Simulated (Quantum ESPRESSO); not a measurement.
The system is BeSe.

```
Se Be
1.0
     0.00000    2.53500    2.53500
     2.53500    0.00000    2.53500
     2.53500    2.53500    0.00000
Se Be
1 1
Cartesian
  3.8025 3.8025 3.8025
  0.0000 0.0000 0.0000
```

Base run:

```yaml
Program: Quantum ESPRESSO 7.5
Functional: AM05
Potentials_or_basis: GBRV 1.5 PBE
Cutoff: 612 eV
Density_cutoff: 4898 eV
k_mesh: 6 × 6 × 6, shifted
Occupations: fermi-dirac, width 0.05 eV
Spin: no spin polarisation
```

Its results: pressure 3.8 GPa; electronic dielectric tensor (diagonal) 6.15.

Problem. After a change of settings the same cell gave: pressure 3.1 GPa; electronic dielectric tensor (diagonal) 6.17. Which change was it?
A. functional from AM05 to LDA; potentials or basis from GBRV 1.5 PBE to GBRV 1.5 LDA
B. functional from AM05 to PBEsol; potentials or basis from GBRV 1.5 PBE to GBRV 1.5 PBEsol
C. functional from AM05 to PBE
D. functional from AM05 to BLYP

Solution. B.

Caveats: the cell is more than 3 GPa from zero pressure, which shifts response properties; the potentials were made for another functional, which shifts forces and pressure (some runs).

Run times: 6 timed runs behind this (inputs of 2 atoms) needed 2.1 to 2.3 min of wall time each (median 2.2 min), on one thread of Intel Xeon at 2.5 GHz (Skylake/Cascade Lake). The hosts were shared with other jobs.
